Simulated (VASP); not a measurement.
Write the native input for VASP 6.6.1 that does the following.

```yaml
Task: single point
Functional: PBEsol
Potentials_or_basis: VASP PAW PBE potentials, release 64 (S, Se, Ta_pv)
Cutoff: 520 eV
k_mesh: 6 × 6 × 2
Occupations: gaussian, width 0.05 eV
Spin: collinear spin, twin_end start
Starting_moments: "[-0.03, -0.03, -0.05, -0.05, 0.66, 0.66] μB"
Fixed_moment: 1.8 μB
Hubbard_terms: Ta d U = 8.0 eV
Dipole_correction: no
Further_INCAR_settings: ALGO = Normal; EDIFF = 1e-07; NBANDS = 36
```

The structure of TaSeS lies in POSCAR:

```
TaSeS
1.0
    3.4333282300      0.0000000000      0.0000000000
   -1.7166641100      2.9733494600      0.0000000000
    0.0000000000      0.0000000000     12.7999017000
S Se Ta
2 2 2
Direct
    0.3333333333      0.6666666667      0.1227475000
    0.3333333333      0.6666666667      0.6227475000
    0.6666666667      0.3333333333      0.3719540000
    0.6666666667      0.3333333333      0.8719540000
    0.0000000000      0.0000000000      0.0052985000
    0.0000000000      0.0000000000      0.5052985000
```

The cell comes from a database or a generator and needn't be the stable form of this composition.

These files were run (other wordings do the same):

INCAR

```
PREC = Accurate
ENCUT = 520
EDIFF = 1E-7
ISMEAR = 0
SIGMA = 0.05
LREAL = F
LASPH = T
NELM = 150
ALGO = Normal
ISIF = 2
LWAVE = F
LCHARG = F
ISPIN = 2
MAGMOM = -0.03 -0.03 -0.05 -0.05 0.66 0.66
LORBIT = 11
NUPDOWN = 1.8
LMAXMIX = 4
LDAU = T
LDAUTYPE = 2
LDAUL = -1 -1 2
LDAUU = 0 0 8
LDAUJ = 0 0 0
LDAUPRINT = 1
GGA = PS
NBANDS = 36
```

KPOINTS

```
Automatic mesh
0
Gamma
  6 6 2
```

Potentials or basis: VASP PAW PBE potentials, release 64 (S, Se, Ta_pv).

Run with:

```console
$ cat potpaw_PBE.64/S/POTCAR potpaw_PBE.64/Se/POTCAR potpaw_PBE.64/Ta_pv/POTCAR > POTCAR
$ mpirun -np 1 vasp_std > vasp.out
```

Results of the run:

```json
{
  "Pressure": "4.7 GPa",
  "Largest force": "0.303 eV/Å",
  "Net moment": "1.80 μB per cell",
  "Site moments": "S -0.02; Se -0.04; Ta +0.65 μB",
  "Valence electrons inside the program's atomic spheres": "S 3.74; Se 3.92; Ta 8.49"
}
```

Caveat: the PAW data sets were made with another functional, which shifts forces and pressure a little; this functional lacks dispersion, which binds the layers, so the pressure and a relaxed spacing across them are unreliable; the total moment is fixed, so each spin has its own Fermi level.

It took 110 s on 1 thread of Intel(R) Xeon(R) 6975P-C (Granite Rapids), on a shared host, peak memory 0.38 GiB.
